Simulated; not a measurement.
Wanted: the native input for a run.

| Item | Value |
| --- | --- |
| Task | optical spectrum |
| Functional | revPBE |
| Potentials or basis | built-in PAW |
| Cutoff | 420 eV (not typed: the program's choice for these potentials) |
| k mesh | 10 × 10 × 6 |
| Occupations | tetrahedron |
| Spin | no spin polarisation |
| Broadening | 0.1 eV |

The system is Ta2C.

```xyz
3
Lattice="3.0208 0.0000 0.0000 -1.5104 2.6161 0.0000 0.0000 0.0000 4.8108" Properties=species:S:1:pos:R:3 pbc="T T T"
Ta    1.5104    0.8720    3.5984
Ta    0.0000    1.7440    1.2124
C     0.0000    0.0000    0.0000
```

The cell isn't the ideal one: volume scaled by 0.92.

One way to write it, as run:

input.yaml

```yaml
crystal:
  lattice: { a: 3.02076364, b: 3.02076364, c: 4.81081337, alpha: 90.0, beta: 90.0, gamma: 120.0 }
  space_group: 164
  reduce_to_primitive: true
  atoms:
    - { symbol: Ta, wyckoff: "2d", position: [0.6666666667, 0.3333333333, 0.74799] }
    - { symbol: C, wyckoff: "1a", position: [0.0, 0.0, 0.0] }
hamiltonian:
  xc: revpbe
  pseudopotentials: { kind: paw, core: large }
kpoints:
  mp_grid: { grid: [10, 10, 6] }
scf:
  occupations: { method: tetrahedron }
  n_extra_bands: 12
output:
  optics: { e_range: [0, 14], sigma: 0.1, nscf_kmesh: { grid: [13, 13, 8] } }
  write_density: true
  write_potential: true
  elf: true
  volumetric_format: npy
```

Potentials or basis: built-in PAW.

Launch:

```sh
$ dft run input.yaml --threads 2 --pin off --max-ram 5120MiB --backend cpu --events-out ev --progress --plain --runs-dir out
```

Results of the run:

The band gap on the k mesh is none (metal or under the smearing width).

Run time: 4.6 s on 2 threads of Arm Neoverse V2, on a shared host, peak memory 0.34 GiB.
